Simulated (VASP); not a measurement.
# TiSe₂: molecular dynamics with a thermostat

TiSe₂, P-3m1 (no. 164), 18 atoms in the cell. PBE, molecular dynamics; PAW potentials Se, Ti (PBE set).

Ensemble: Nose-Hoover chain; Target temperature (K): 600.

## Input

INCAR:
```
SYSTEM = TiSe2
GGA = PE ; PREC = Normal
ENCUT = 210 ; EDIFF = 1E-6
NELMIN = 4 ; NELM = 60
ALGO = Normal ; LREAL = Auto
LASPH = .True. ; ISMEAR = 0
SIGMA = 0.05 ; ISYM = 0
LWAVE = .False. ; LCHARG = .False.
IBRION = 0 ; NSW = 60
POTIM = 3.0 ; TEBEG = 600
ISIF = 2 ; RANDOM_SEED = 565019 0 0
MDALGO = 4 ; NHC_NCHAINS = 3
NHC_PERIOD = 30 ; KPAR = 2
```

KPOINTS:
```
k-points
0
Monkhorst-Pack
  1 2 2
```

POSCAR:
```
TiSe2
1.0
   10.6080000000      0.0000000000      0.0000000000
    0.0000000000      6.1245316556      0.0000000000
    0.0000000000      0.0000000000      6.0040000000
Se Ti
12 6
Direct
    0.1666666667      0.1666666666      0.7448000000
    0.5000000000      0.1666666666      0.7448000000
    0.8333333333      0.1666666666      0.7448000000
    0.0000000000      0.6666666667      0.7448000000
    0.3333333334      0.6666666667      0.7448000000
    0.6666666667      0.6666666667      0.7448000000
    0.0000000000      0.3333333334      0.2552000000
    0.3333333333      0.3333333334      0.2552000000
    0.6666666667      0.3333333334      0.2552000000
    0.1666666666      0.8333333334      0.2552000000
    0.5000000000      0.8333333334      0.2552000000
    0.8333333333      0.8333333334      0.2552000000
    0.0000000000      0.0000000000      0.0000000000
    0.3333333333      0.0000000000      0.0000000000
    0.6666666667      0.0000000000      0.0000000000
    0.1666666667      0.5000000000      0.0000000000
    0.5000000000      0.5000000000      0.0000000000
    0.8333333333      0.5000000000      0.0000000000
```

Commands:
```
cat potpaw_PBE.64/Se/POTCAR potpaw_PBE.64/Ti/POTCAR > POTCAR
mpirun -np 2 vasp_std > vasp.out
```

## Result

- Mean temperature (K): 402
- Rise of the mean potential energy above the start (meV/atom): 38.9
- Electronic steps per ionic step after the first: 5.1

Course of the run:

| Time (fs) | Temperature (K) | Potential energy less the first (meV/atom) |
|---|---|---|
| 3 | 600 | 0.0 |
| 18 | 467 | 16.4 |
| 30 | 271 | 40.7 |
| 45 | 207 | 49.6 |
| 57 | 275 | 43.0 |
| 72 | 293 | 44.5 |
| 84 | 307 | 46.4 |
| 99 | 433 | 36.2 |
| 111 | 490 | 33.6 |
| 126 | 429 | 45.2 |
| 138 | 413 | 49.6 |
| 153 | 474 | 45.2 |
| 165 | 525 | 41.7 |
| 180 | 564 | 40.5 |

REPORT:
```
MDALGO =   4
           NHC_NCHAINS =   3
            NHC_PERIOD =    30
            NHC_NRESPA =    1
                NHC_NS =  1
               SCALING =       0
                 CNEXP =     9.000   14.000
           RANDOM_SEED =            565019                0                0

   original number of atomic DOF:         51
   number of independent constraints:      0
   number of active DOF:                  51

========================================
         MD step No.       1
========================================

  Atomic velocities initialized by STEP_tb

  >Nose-Hoover_chains
                       xs       vs(fs^-1)
   nhc_s>   0.11183928E-07   0.14910350E-07
   nhc_s>  -0.13889371E-03  -0.18519805E-03
   nhc_s>  -0.13888889E-03  -0.18515946E-03

  >Energies
                    E_tot             E_pot             E_kin               EPS                ES
   e_b>   -0.10632456E+03   -0.10764313E+03    0.13185661E+01    0.14361314E-04   -0.14333068E-04

  >Temperature
               T_sim     T_inst
   tmprt>    600.000    600.048

           RANDOM_SEED =            565019              108                0

[... steps left out ...]

========================================
         MD step No.      60
========================================

  >Nose-Hoover_chains
                       xs       vs(fs^-1)
   nhc_s>  -0.39063086E+00  -0.17156858E-02
   nhc_s>   0.20336234E+01   0.80931681E-02
   nhc_s>   0.11562116E+01   0.28700198E-01

  >Energies
                    E_tot             E_pot             E_kin               EPS                ES
   e_b>   -0.10632319E+03   -0.10691433E+03    0.12386414E+01    0.21763684E+00   -0.86513412E+00

  >Temperature
               T_sim     T_inst
   tmprt>    600.000    563.676

           RANDOM_SEED =            565019              108                0
```

OSZICAR:
```
N       E                     dE             d eps       ncg     rms          rms(c)
DAV:   1     0.488972026296E+03    0.48897E+03   -0.20608E+04   232   0.691E+02
DAV:   2    -0.191051010142E+02   -0.50808E+03   -0.49423E+03   248   0.225E+02
DAV:   3    -0.120927956888E+03   -0.10182E+03   -0.97768E+02   312   0.927E+01
DAV:   4    -0.126171601332E+03   -0.52436E+01   -0.52019E+01   272   0.246E+01
DAV:   5    -0.126357493667E+03   -0.18589E+00   -0.18566E+00   296   0.434E+00    0.362E+01
DAV:   6    -0.117077169616E+03    0.92803E+01   -0.20923E+02   306   0.467E+01    0.242E+01
DAV:   7    -0.112302776881E+03    0.47744E+01   -0.18255E+02   318   0.581E+01    0.182E+01
DAV:   8    -0.107768922523E+03    0.45339E+01   -0.18411E+01   300   0.168E+01    0.343E+00
DAV:   9    -0.107647637705E+03    0.12128E+00   -0.13334E+00   328   0.398E+00    0.177E+00
DAV:  10    -0.107662104227E+03   -0.14467E-01   -0.28639E-01   328   0.232E+00    0.146E+00
DAV:  11    -0.107647314017E+03    0.14790E-01   -0.14073E-01   328   0.166E+00    0.447E-01
DAV:  12    -0.107644479413E+03    0.28346E-02   -0.19471E-02   320   0.613E-01    0.284E-01
[... left out ...]
     59 T=   563. E= -.10631639E+03 F= -.10692567E+03 E0= -.10692567E+03  EK= 0.12440E+01 SP= -.86E+00 SK= 0.22E+00
[... last step whole ...]
       N       E                     dE             d eps       ncg     rms          rms(c)
DAV:   1    -0.106914318083E+03    0.11350E-01   -0.21908E-04   408   0.201E+00    0.350E-02
DAV:   2    -0.106914366587E+03   -0.48504E-04   -0.15131E-03   296   0.144E-01    0.444E-02
DAV:   3    -0.106914332293E+03    0.34294E-04   -0.25270E-04   320   0.693E-02    0.117E-02
DAV:   4    -0.106914331213E+03    0.10798E-05   -0.16104E-05   296   0.180E-02    0.955E-03
DAV:   5    -0.106914330848E+03    0.36487E-06   -0.53397E-06   256   0.853E-03
     60 T=   564. E= -.10631681E+03 F= -.10691433E+03 E0= -.10691433E+03  EK= 0.12450E+01 SP= -.87E+00 SK= 0.22E+00
```

Limits: 180 fs of 18 atoms are too short for converged averages.

VASP 6.6.1 took 612 s on 2 cores (Intel Xeon Platinum 8259CL @ 2.50GHz (Skylake/Cascade Lake)), a shared host.
